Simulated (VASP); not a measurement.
Wanted: the native input for a VASP 6.6.1 run.

```yaml
Task: G0W0 quasiparticle levels
Functional: PBEsol
Potentials_or_basis: VASP PAW PBE potentials, release 64 (Ba_sv_GW, O_GW)
Cutoff: 450 eV
k_mesh: 5 × 5 × 5
Occupations: gaussian, width 0.01 eV
Spin: no spin polarisation
Cutoff_of_the_response_function: 150
Frequency_points: 64
Empty_bands: 257
GW_scheme: G0W0
GW_iterations: 1
Valence_bands_in_the_BSE: 3
Conduction_bands_in_the_BSE: 6
Further_INCAR_settings: ALGO = BSE; EDIFF = 1e-08; NBANDS = 265
```

BaO:

```
Ba O
1.0
     0.00000    2.75000    2.75000
     2.75000    0.00000    2.75000
     2.75000    2.75000    0.00000
Ba O
1 1
Cartesian
  0.0000 0.0000 0.0000
  2.7500 2.7500 2.7500
```

These files were run (other wordings do the same):

POSCAR

```
BaO
1.0
    0.0000000000      2.7500000000      2.7500000000
    2.7500000000      0.0000000000      2.7500000000
    2.7500000000      2.7500000000      0.0000000000
Ba O
1 1
Direct
    0.0000000000      0.0000000000      0.0000000000
    0.5000000000      0.5000000000      0.5000000000
```

INCAR.step1

```
SYSTEM = BaO
PREC = Accurate ; ENCUT = 450
EDIFF = 1E-8 ; ISMEAR = 0
SIGMA = 0.01 ; LREAL = .False.
LASPH = .True. ; NELM = 100
ALGO = Normal ; LWAVE = .True.
LCHARG = .False. ; GGA = PS
```

INCAR.step2

```
SYSTEM = BaO
PREC = Accurate ; ENCUT = 450
EDIFF = 1E-8 ; ISMEAR = 0
SIGMA = 0.01 ; LREAL = .False.
LASPH = .True. ; NELM = 1
ALGO = Exact ; LWAVE = .True.
LCHARG = .False. ; GGA = PS
NBANDS = 265 ; LOPTICS = .True.
ISTART = 1
```

INCAR.step3

```
SYSTEM = BaO
PREC = Accurate ; ENCUT = 450
EDIFF = 1E-8 ; ISMEAR = 0
SIGMA = 0.01 ; LREAL = .False.
LASPH = .True. ; ALGO = EVGW0
LWAVE = .True. ; LCHARG = .False.
GGA = PS ; NELMGW = 1
NBANDS = 265 ; ENCUTGW = 150
NOMEGA = 64 ; PRECFOCK = Fast
ISTART = 1 ; NBANDSGW = 16
```

INCAR.step4

```
SYSTEM = BaO
PREC = Accurate ; ENCUT = 450
EDIFF = 1E-8 ; ISMEAR = 0
SIGMA = 0.01 ; LREAL = .False.
LASPH = .True. ; ALGO = BSE
LWAVE = .False. ; LCHARG = .False.
GGA = PS ; NBANDS = 265
ENCUTGW = 150 ; NBANDSO = 3
NBANDSV = 6 ; ANTIRES = 0
OMEGAMAX = 20 ; PRECFOCK = Fast
ISTART = 1 ; NBSEEIG = 10
```

KPOINTS

```
Automatic mesh
0
Gamma
  5 5 5
  0 0 0
```

Potentials or basis: VASP PAW PBE potentials, release 64 (Ba_sv_GW, O_GW).

The run is started by

```sh
$ cat potpaw_PBE.64/Ba_sv_GW/POTCAR potpaw_PBE.64/O_GW/POTCAR > POTCAR
$ cp INCAR.step1 INCAR
$ mpirun -np 1 vasp_std > vasp.out
$ cp INCAR.step2 INCAR
$ mpirun -np 1 vasp_std > vasp.out
$ cp INCAR.step3 INCAR
$ mpirun -np 1 vasp_std > vasp.out
$ cp INCAR.step4 INCAR
$ mpirun -np 1 vasp_std > vasp.out
```

Results of the run:

```
Band gap on the k mesh, mean-field level : 2.13 eV, indirect (least direct gap 2.33 eV)
Quasiparticle gap                        : 3.48 eV
Least direct quasiparticle gap           : 3.67 eV
```

Caveat: bands, screening cutoff and mesh are small and nothing is extrapolated, so the quasiparticle values aren't converged; spin-orbit coupling is left out, which moves the levels of the heavy elements; an odd mesh through Γ misses points on the zone boundary, where band edges often lie.

Run time: 7.6 min on 1 thread of Intel(R) Xeon(R) Platinum 8488C (Sapphire Rapids), on a shared host, peak memory 0.91 GiB.
